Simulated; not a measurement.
A 7-atom cell of La₂PdO₄ started from a crystallographic database, relaxed with r2SCAN. The symmetry is I4/mmm (No. 139, tetragonal); conventional cell a = 4.067 Å, c = 12.580 Å, 14.86 Å³ an atom. La is surrounded by 8 O at 2.39–2.78 Å; Pd is surrounded by 4 O at 2.03 Å; O is surrounded by 2 Pd at 2.03 Å and 4 La at 2.78 Å; O is surrounded by 4 La at 2.39 Å.

The questions ask for values computed with an electronic-structure code on this geometry. (Simulation; no magnetic order is allowed.)

(1) What gap does PBE give, and where are the band edges?

(2) How does the gap change from PBE to PBE+SOC (8×8×8)?

(3) What does r2SCAN give for the gap (8×8×8 mesh)?

(4) What do these levels agree on?

Results:

(1) With PBE the bands overlap by 1.12 eV (counted from 1, band 32 peaks at X and band 33 bottoms out at M): no gap.

(2) PBE+SOC gives no gap: the lowest nominally empty band dips 1.10 eV below the top of the last filled one (its bottom at M, the top at X), so the cell is a metal or semimetal at this level.

(3) r2SCAN gives no gap: the lowest nominally empty band dips 0.84 eV below the top of the last filled one (its bottom at M, the top at X), so the cell is a metal or semimetal at this level.

(4) No level opens a gap, but no hybrid is among them, and semilocal functionals can close a real gap.

Only the levels marked +SOC include spin-orbit coupling.

Run times: 5 timed runs behind this (inputs of 7 atoms) took 10 to 68 s of wall time each (median 39 s), on 2 threads of AMD EPYC 7R13 (Zen 3), plus one NVIDIA H100 GPU for one of the runs. Of these: PBE band structure, 10 s on 2 threads; r2SCAN relaxation, 68 s on 2 threads. Each time covers all that its run computed. The hosts were shared, and the program was a development build.
